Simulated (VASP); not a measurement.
**AlPt3 under changes of volume**

One of the cells (15.009 Å³/atom); the others are scaled copies at fixed shape and fractional positions:

```
Pt Al
1.0
     3.91569    0.00000    0.00000
     0.00000    3.91569    0.00000
     0.00000    0.00000    3.91569
Pt Al
3 1
Direct
  0.50000 0.00000 0.50000
  0.50000 0.50000 0.00000
  0.00000 0.50000 0.50000
  0.00000 0.00000 0.00000
```

The cell comes from a database or a generator and needn't be the stable form of this composition.

```yaml
Program: VASP 6.6.1
Functional: PBE
Potentials_or_basis: VASP PAW PBE potentials, release 64 (Pt, Al)
Cutoff: 520 eV
k_mesh: 7 × 7 × 7
Occupations: fermi-dirac, width 0.05 eV
Spin: no spin polarisation
```

```tsv
volume (Å³/atom)	energy over the lowest point (meV/atom)	pressure (GPa)
13.832	?	?
14.127	43.35	16.3
14.421	18.89	10.3
15.009	0.00	0.3
15.304	3.33	-3.9
15.598	13.91	-7.6
```

What does the run at 13.832 Å³/atom give?

Energy over the lowest point 79.56 meV/atom; pressure 23.1 GPa.

Worked out: A Birch-Murnaghan fit of order 3 (a polynomial in V^(-2/3)) to the other rows has its minimum at 15.03 Å³/atom with B0 = V·E''(V) = 225 GPa and B' = 5.2. It gives 79.69 meV/atom at 13.832 Å³/atom, against the run's 79.56, and -dE/dV = 23.2 GPa, against 23.1.

Energies are extrapolated to zero smearing.

Timing: 6 timed runs behind this (PBE equation of state; inputs of 4 atoms) took 17 to 26 s of wall time each (median 24 s), on one MPI rank of Intel Xeon Platinum 8488C (Sapphire Rapids). Launch command: `mpirun -np 1 vasp_std > vasp.out`. The hosts were shared with other jobs.
